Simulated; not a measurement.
## ScCuO2: settings compared

Input:

```yaml
crystal:
  lattice:
    - [3.2417729, 0.0, 0.0]
    - [-1.62088645, 2.80745355, 0.0]
    - [0.0, 0.0, 11.49698529]
  atoms:
    - { symbol: Cu, position: [0.3333, 0.6667, 0.25] }
    - { symbol: Cu, position: [0.6666, 0.3333, 0.75] }
    - { symbol: Sc, position: [0.0, 0.0, 0.0] }
    - { symbol: Sc, position: [0.0, 0.0, 0.5] }
    - { symbol: O, position: [0.3333, 0.6667, 0.08945] }
    - { symbol: O, position: [0.6666, 0.3333, 0.58945] }
    - { symbol: O, position: [0.3333, 0.6667, 0.41055] }
    - { symbol: O, position: [0.6667, 0.3334, 0.91055] }
kpoints:
  mp_grid: { grid: [6, 6, 2], shift: [0, 0, 0] }
magnetization:
  spin_polarized: true
scf:
  occupations: { method: gaussian, width: 0.0177 }
hamiltonian:
  pseudopotentials: { kind: paw }
  xc: r2scan
  hubbard:
    projectors: all-electron-ortho-atomic
    sites: [{ species: Cu, l: d, u: 5.96, j: 0.83 }]
basis:
  ecutwfc: 500
output:
  forces: true
  stress: true
  eigenvalues: true
```

The command:

```bash
dft run input.yaml --threads 1 --pin off --max-ram 2560MiB --backend cpu --events-out ev --progress --plain --runs-dir out
```

Origin of the cell: a database entry, scaled a little.

Output of this run (shortened):

```
SCF iter   1: F=—  HF=-19826.781501 eV  Δρ=3.59e-2  dr2=3.77e0  dr2_τ=7.29e-2  dr2_m=0.00e0  M=0.000 μB ∫|m|=0.000 μB
SCF iter   2: F=—  HF=-19826.488067 eV  Δρ=1.73e-2  dr2=8.59e-1  dr2_τ=1.74e-2  dr2_m=0.00e0  M=0.000 μB ∫|m|=0.000 μB  defer=80
SCF iter   3: F=—  HF=-19826.736185 eV  Δρ=1.23e-2  dr2=4.34e-1  dr2_τ=6.01e-3  dr2_m=0.00e0  M=0.000 μB ∫|m|=0.000 μB  defer=87
SCF iter   4: F=—  HF=-19826.822805 eV  Δρ=9.62e-3  dr2=2.50e-1  dr2_τ=3.83e-3  dr2_m=0.00e0  M=0.000 μB ∫|m|=0.000 μB  defer=87
SCF iter   5: F=—  HF=-19826.971227 eV  Δρ=1.30e-3  dr2=5.94e-3  dr2_τ=1.52e-4  dr2_m=0.00e0  M=0.000 μB ∫|m|=0.000 μB  defer=87
[… 2 lines left out …]
SCF iter   8: F=—  HF=-19826.971019 eV  Δρ=2.58e-4  dr2=2.41e-4  dr2_τ=2.02e-6  dr2_m=0.00e0  M=0.000 μB ∫|m|=0.000 μB  defer=81
SCF iter   9: F=—  HF=-19826.971091 eV  Δρ=1.15e-4  dr2=4.93e-5  dr2_τ=6.85e-7  dr2_m=0.00e0  M=0.000 μB ∫|m|=0.000 μB  defer=81
SCF iter  10: F=—  HF=-19826.971077 eV  Δρ=2.58e-5  dr2=1.87e-6  dr2_τ=1.24e-8  dr2_m=0.00e0  M=0.000 μB ∫|m|=0.000 μB  defer=81
SCF iter  11: F=—  HF=-19826.971078 eV  Δρ=8.56e-6  dr2=2.15e-7  dr2_τ=2.70e-9  dr2_m=0.00e0  M=0.000 μB ∫|m|=0.000 μB  defer=81
SCF iter  12: F=-19826.971078 eV  HF=-19826.971078 eV  Δρ=1.91e-6  dr2=1.23e-8  dr2_τ=2.27e-10  dr2_m=0.00e0  M=0.000 μB ∫|m|=0.000 μB
SCF 1 converged in 12 iterations: F = -19826.971078 eV  dr2 = 1.23e-8
SCF converged after 12 iterations
Magnetization: 0.0000 μB (42.0000 up, 42.0000 down)
Absolute magnetization: 0.0000 μB (∫|ρ↑−ρ↓|)
Spin contamination: 0.0000 ħ² per cell (⟨S²⟩ above its minimum at these occupations)
Per-site moments (μB) at R_I (Å): [(0.0, 0.761409), (0.0, 0.761409), (0.0, 0.880853), (0.0, 0.880854), (0.0, 0.761409), (0.0, 0.761409), (0.0, 0.761409), (0.0, 0.761409)]
Free energy (F): -19826.971078 eV
Harris-Foulkes:  -19826.971078 eV  (|F-HF|=8.83e-9)
Internal energy: -19826.971078 eV  (E = F + TS)
E sigma→0 (E₀):  -19826.971078 eV
Fermi energy:    9.753945 eV
--- Per-component energies (eV) ---
  E_band       = -1402.448914
  E_kinetic    = 1830.979868
  E_local      = -13369.498865  (includes V_loc(G=0)·N_el)
  E_nonlocal   = 1158.175930
  E_hartree    = 5660.617767
  E_xc         = -661.850016
  E_vxc        = -955.101764  (∫ρ·V_xc dr)
  E_hubbard    = 1.136251  (on-site DFT+U / exact-exchange correction)
  E_vhub       = -47.793131  (the Hubbard potential's part of the band-sum identity)
  E_paw        = -5940.827944  (= ΣΔE_a)
  E_vpaw       = -1403.872521  (= ΣTr[D̂ρ^β])
  E_aug_tail   = 0.004250  (compensation charges beyond the density's cutoff)
  E_vtau       = 63.422187  (kinetic-family band-sum trace: ∫τ·v_τ [+ j·A + Jᵃ·Aᵃ] dr)
  E_ewald      = -8504.501354
  E_core_change = -1.206963  (= ΣΔE_core)
[… 11 lines left out …]
  atom   5  O      0.000877    -0.000090    -0.377240
  atom   6  O      0.000438     0.000627    -0.377215
  atom   7  O      0.000494    -0.000754     0.377231
  atom   8  O     -0.000483    -0.000969     0.377224
  max |Σ_I F_I| component: 4.53e-7 eV/Å
--- Stress (GPa, compression-positive) ---
       -3.781717      -0.000480       0.002028
       -0.000480      -3.781993       0.003513
        0.002028       0.003513      -1.336273
  P = ⅓ Tr σ = -2.9667 GPa (-29.667 kbar)
Occupation matrices written to <dir>
```

The same input was run again with these changes:

1. `scf.mixing.algorithm` default → anderson; `scf.mixing.beta` default → 0.5
2. `basis.xc_grid` default → 3
3. `scf.convergence.dr2_threshold` default → 1.0e-08; `hamiltonian.hubbard` { projectors: all-electron-ortho-atomic, sites: [{ species: Cu, l: d, u: 5.96, j: 0.83 }] } → { sites: [{ species: Cu, l: d, u_eff: 4.0 }], double_counting: fll }
4. `scf.max_iter` default → 3

| run | end | SCF iterations | P (GPa) | max force component (eV/Å) | gap on mesh (eV) | moment (μB) | ΔE(σ→0) (meV/atom) |
| --- | --- | --- | --- | --- | --- | --- | --- |
| base | converged | 12 | -2.97 | 0.377 | 3.43 | 0.00 | 0 |
| 1 | converged | 13 | -2.97 | 0.377 | 3.43 | 0.00 | 0.00 |
| 2 | converged | 12 | -2.97 | 0.377 | 3.43 | 0.00 | 0.00 |
| 3 | converged | 14 | -3.36 | 0.263 | 3.23 | 0.00 | – |
| 4 | SCF not converged | 3 | – | – | – | – | – |

Energies are compared only where functional, datasets, charge and starting cell are the same.

Caveats of the base run: spin is on but no moment was typed.

Time of the base run: 60 s on 1 thread of Intel(R) Xeon(R) Platinum 8488C (Sapphire Rapids) (shared host), peak memory 1 GiB, from the program's own first density.
